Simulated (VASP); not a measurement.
# Settings for TlBr: response to an epitaxial strain

TlBr, Pm-3m (no. 221), 2 atoms in the cell. PBE, relaxations at fixed in-plane lattice; PAW potentials Tl_d, Br (PBE set). VASP 6.6.1.

Wanted: D ln c / d ln a, c relaxed at each in-plane lattice within 0.03 d ln c / d ln a; biaxial modulus within 3 %.

D ln c / d ln a, c relaxed at each in-plane lattice: «no result» marks runs set aside, mostly because c didn't follow the strain when the relaxation stopped at once.

The series start from Cutoff ENCUT (eV): 350; k mesh: 4 × 4 × 4; EDIFFG: -0.002; Largest in-plane strain: 0.02. Each series keeps the choices made before it, and each single choice may use up half of a tolerance. Times cover all steps of a run.

## Cutoff ENCUT (eV)

| Cutoff ENCUT (eV) | D ln c / d ln a, c relaxed at each in-plane lattice (d ln c / d ln a) | Biaxial modulus (GPa) | Time (s) |
|---|---|---|---|
| 200 | -0.670 | 72.94 | 61 |
| 250 | crashed | crashed | 74 |
| 300 | -0.671 | 40.9 | 71 |
| 350 (reference) | -0.667 | 41.51 | 78 |
| 400 | crashed | crashed | 74 |

Chosen: 300, the loosest value from which every tighter one stays within half of the tolerance (runs without a result left aside).

VASP's message at the runs that stop: internal error in RAD_INT: RHOPS /= RHOAE If you are not a developer, you should not encounter this problem. Please submit a bug report.

VASP's message at the runs that stop: ERROR FEXCP: supplied Exchange-correletion table is too small, maximal index : 3875.

## k mesh

| k mesh | D ln c / d ln a, c relaxed at each in-plane lattice (d ln c / d ln a) | Biaxial modulus (GPa) | Time (s) |
|---|---|---|---|
| 2 × 2 × 2 | -0.230 | 43.33 | 60 |
| 3 × 3 × 3 | -0.484 | 45.76 | 56 |
| 4 × 4 × 4 | -0.671 | 40.9 | 71 |
| 6 × 6 × 6 | -0.682 | 40.72 | 103 |
| 8 × 8 × 8 (reference) | -0.683 | 40.63 | 144 |

Chosen: 4 × 4 × 4, the loosest value from which every tighter one stays within half of the tolerance.

## EDIFFG

| EDIFFG | D ln c / d ln a, c relaxed at each in-plane lattice (d ln c / d ln a) | Biaxial modulus (GPa) | Time (s) |
|---|---|---|---|
| -0.05 | no result | no result | 48 |
| -0.02 | -0.702 | 40.37 | 46 |
| -0.01 | -0.695 | 40.62 | 50 |
| -0.005 | -0.702 | 40.55 | 59 |
| -0.002 | -0.671 | 40.9 | 71 |
| -0.0005 (reference) | -0.666 | 40.96 | 80 |

Chosen: -0.002.

A joint check of all choices isn't shown.

## The input

INCAR.step1:
```
SYSTEM = TlBr
PREC = Accurate
ENCUT = 300
EDIFF = 1E-8
ISMEAR = 0
SIGMA = 0.05
LREAL = .FALSE.
LASPH = .TRUE.
NELM = 100
ALGO = Normal
LWAVE = .FALSE.
LCHARG = .FALSE.
IBRION = 2
NSW = 60
ISIF = 3
EDIFFG = -0.002
POTIM = 0.5
KPAR = 4
```

INCAR.step2, as INCAR.step1 but for:
```
+ LATTICE_CONSTRAINTS = .FALSE. .FALSE. .TRUE.
```

KPOINTS:
```
Automatic mesh
0
Gamma
  4 4 4
  0 0 0
```

POSCAR.step1:
```
TlBr
1.0
    3.9800000000      0.0000000000      0.0000000000
    0.0000000000      3.9800000000      0.0000000000
    0.0000000000      0.0000000000      3.9800000000
Tl Br
1 1
Direct
    0.0000000000      0.0000000000      0.0000000000
    0.5000000000      0.5000000000      0.5000000000
```

POSCAR.step2:
```
TlBr
1.0
    4.0473280786      0.0000000000      0.0000000000
    0.0000000000      4.0473280786      0.0000000000
    0.0000000000      0.0000000000      4.0473280786
Tl Br
1 1
Direct
    0.0000000000      0.0000000000      0.0000000000
    0.5000000000      0.5000000000      0.5000000000
```

POSCAR.step4:
```
TlBr
1.0
    3.9663815170      0.0000000000      0.0000000000
    0.0000000000      3.9663815170      0.0000000000
    0.0000000000      0.0000000000      4.0473280786
Tl Br
1 1
Direct
    0.0000000000      0.0000000000      0.0000000000
    0.5000000000      0.5000000000      0.5000000000
```

POSCAR.step6:
```
TlBr
1.0
    4.0068547978      0.0000000000      0.0000000000
    0.0000000000      4.0068547978      0.0000000000
    0.0000000000      0.0000000000      4.0473280786
Tl Br
1 1
Direct
    0.0000000000      0.0000000000      0.0000000000
    0.5000000000      0.5000000000      0.5000000000
```

POSCAR.step8:
```
TlBr
1.0
    4.0878013594      0.0000000000      0.0000000000
    0.0000000000      4.0878013594      0.0000000000
    0.0000000000      0.0000000000      4.0473280786
Tl Br
1 1
Direct
    0.0000000000      0.0000000000      0.0000000000
    0.5000000000      0.5000000000      0.5000000000
```

POSCAR.step10:
```
TlBr
1.0
    4.1282746401      0.0000000000      0.0000000000
    0.0000000000      4.1282746401      0.0000000000
    0.0000000000      0.0000000000      4.0473280786
Tl Br
1 1
Direct
    0.0000000000      0.0000000000      0.0000000000
    0.5000000000      0.5000000000      0.5000000000
```

Commands (each step's output is kept before the next begins):
```
cat potpaw_PBE.64/Tl_d/POTCAR potpaw_PBE.64/Br/POTCAR > POTCAR
cp INCAR.step1 INCAR
cp POSCAR.step1 POSCAR
mpirun -np 4 vasp_std > vasp.out
# POSCAR: the relaxed cell with a and b scaled by 1
cp INCAR.step2 INCAR
cp POSCAR.step2 POSCAR
mpirun -np 4 vasp_std > vasp.out
cp CONTCAR POSCAR
mpirun -np 4 vasp_std > vasp.out
# POSCAR: the relaxed cell with a and b scaled by 0.98
cp POSCAR.step4 POSCAR
mpirun -np 4 vasp_std > vasp.out
cp CONTCAR POSCAR
mpirun -np 4 vasp_std > vasp.out
# POSCAR: the relaxed cell with a and b scaled by 0.99
cp POSCAR.step6 POSCAR
mpirun -np 4 vasp_std > vasp.out
cp CONTCAR POSCAR
mpirun -np 4 vasp_std > vasp.out
# POSCAR: the relaxed cell with a and b scaled by 1.01
cp POSCAR.step8 POSCAR
mpirun -np 4 vasp_std > vasp.out
cp CONTCAR POSCAR
mpirun -np 4 vasp_std > vasp.out
# POSCAR: the relaxed cell with a and b scaled by 1.02
cp POSCAR.step10 POSCAR
mpirun -np 4 vasp_std > vasp.out
cp CONTCAR POSCAR
mpirun -np 4 vasp_std > vasp.out
```

The chosen input took VASP 6.6.1 71 s on 4 cores (Intel Xeon 6975P-C (Granite Rapids)), a shared host.

## An input that fails: the whole cell relaxes, so the strain is gone

It runs to its end, but against the unchanged starting input it is off by 0.657 d ln c / d ln a in the D ln c / d ln a, c relaxed at each in-plane lattice, 100 % in the biaxial modulus.

Changes against the starting input:
```
(steps 2 and 3 and 4 and 5 and 6 and 7 and 8 and 9 and 10 and 11)
- LATTICE_CONSTRAINTS = .FALSE. .FALSE. .TRUE.
```
